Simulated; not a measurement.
**Sensitivity of the gradients in Rb₂CuPbN₆O₁₂ to the input**

Cell: an entry of the Crystallography Open Database (COD), taken as it stands.

```cif
data_Rb2CuPbN6O12
_symmetry_space_group_name_H-M 'Fmmm'
_symmetry_Int_Tables_number 69
_cell_length_a 10.6113
_cell_length_b 10.8196
_cell_length_c 10.8296
_cell_angle_alpha 90.000
_cell_angle_beta 90.000
_cell_angle_gamma 90.000
loop_
_atom_site_label
_atom_site_type_symbol
_atom_site_symmetry_multiplicity
_atom_site_Wyckoff_symbol
_atom_site_fract_x
_atom_site_fract_y
_atom_site_fract_z
Rb Rb 8 f 0.7500 0.7500 0.7500
Cu Cu 4 a 0.0000 0.0000 0.0000
Pb Pb 4 b 0.5000 0.5000 0.5000
N5 N 8 h 0.5000 0.2011 0.5000
N7 N 8 g 0.8056 0.5000 0.5000
N9 N 8 i 0.5000 0.5000 0.2000
O11 O 16 n 0.4007 0.5000 0.2622
O15 O 16 m 0.5000 0.2614 0.5975
O19 O 16 o 0.7450 0.5981 0.5000
```

One atom of each set is listed; the run and its k-mesh use a cell of 22 atoms with edges of 7.65, 7.58, 7.58 Å.

Reference run. Computed with an electronic-structure code: DFT, PBE, plane waves and PAW, scalar-relativistic, collinear spin, 420 eV cutoff, Γ-centred 6×6×6 k-points, Fermi–Dirac smearing 0.05 eV. Start moments as typed (μB): 1 on each Cu, none on the rest.

(1) The input is changed as follows: `scf.occupations.width`: 0.05 → not typed; `scf.occupations.method`: fermi_dirac → tetrahedron_uncorrected; `crystal.symmetry`: not typed → {detect: false}. What happens to V_zz (10²¹ V/m²) and η?

Results:

(1) 

```
site  V_zz reference  η reference  V_zz changed  η changed
  Rb            0.50         0.30          0.53       0.30
  Cu            7.01         0.16          8.97       0.20
  Pb            4.62         0.09          5.26       0.13
  N5           -9.55         0.24         -9.58       0.24
  N7           -8.71         0.20         -8.63       0.20
  N9           -9.24         0.23         -9.28       0.23
 O11          -18.48         0.63        -18.47       0.63
 O15          -18.13         0.63        -18.13       0.63
 O19          -18.42         0.64        -18.43       0.65
```

The largest change of V_zz is on Cu, from 7.01 to 8.97. In per cent, |V_zz| changes by +28 on Cu, +14 on Pb, -1 to 0 on N, 0 on O (all sites that start above 2). SCF iterations: 24 and 23. New warnings: band table not solved further.

On the reference run: The largest force is 0.9 eV/Å, so the atoms aren't at the calculated equilibrium and relaxing them would move these values. With no gap above 0.1 eV, as in a metal, the gradients can converge slowly in k. Spin–orbit coupling is left out, which by the program's warning shifts gradients at and beside heavy atoms such as Pb by some per cent, and by up to a factor of two. Semilocal functionals can leave a metal where correlation in the d or f shell opens a gap in the real compound, and that would change the values at and beside Cu. All moments are parallel here, as the start or the cell imposes; many such compounds order antiparallel, where fields and spin densities carried over to other atoms largely cancel. The magnetic order is the one that the run reached from its start moments, not necessarily the measured one (the real compound may not order at all).

Cost: of two timed runs behind this (inputs of 22 atoms), the shorter needed 2.7 min of wall time and the longer 7.6 min, on 4 threads of Arm Neoverse V2. Launch command: `dft run input.yaml --threads 4 --pin off --max-ram 8192MiB --backend cpu --events-out ev --progress --plain --runs-dir out`. The hosts were shared with other jobs. The program was a development build.
